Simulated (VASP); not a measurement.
A run of VASP 6.6.1:

INCAR

```
  PREC = Accurate
  ENCUT = 520
  EDIFF = 1E-7
  ISMEAR = 0
  SIGMA = 0.1
  LREAL = False
  LASPH = True
  NELM = 150
  ALGO = Normal
  ISIF = 2
  LWAVE = False
  LCHARG = False
  ISPIN = 2
  MAGMOM = 4.37 0.41
  LORBIT = 11
  LMAXMIX = 4
  GGA = PE
  NBANDS = 22
```

The input KPOINTS:

```
Automatic mesh
0
Gamma
  14 14 14
```

POSCAR

```
MnPd
1.0
    3.1860510669      0.0000000000      0.0000000000
    0.0000000000      3.1860510669      0.0000000000
    0.0000000000      0.0000000000      3.0860965236
Mn Pd
1 1
Direct
    0.0000000000      0.0000000000      0.0000000000
    0.5000000000      0.5000000000      0.5000000000
```

Potentials or basis: VASP PAW PBE potentials, release 64 (Mn_pv, Pd).

The run is started by

```bash
$ cat potpaw_PBE.64/Mn_pv/POTCAR potpaw_PBE.64/Pd/POTCAR > POTCAR
$ mpirun -np 1 vasp_std > vasp.out
```

Hardware: 1 thread of Intel(R) Xeon(R) Platinum 8488C (Sapphire Rapids), on a shared host.

**Question.** How long does it take, and how much memory?

**Answer.** Run time: 2.2 min on 1 thread of Intel(R) Xeon(R) Platinum 8488C (Sapphire Rapids) (shared host), peak memory 0.39 GiB. Counts: scf iterations 16, k points 288.
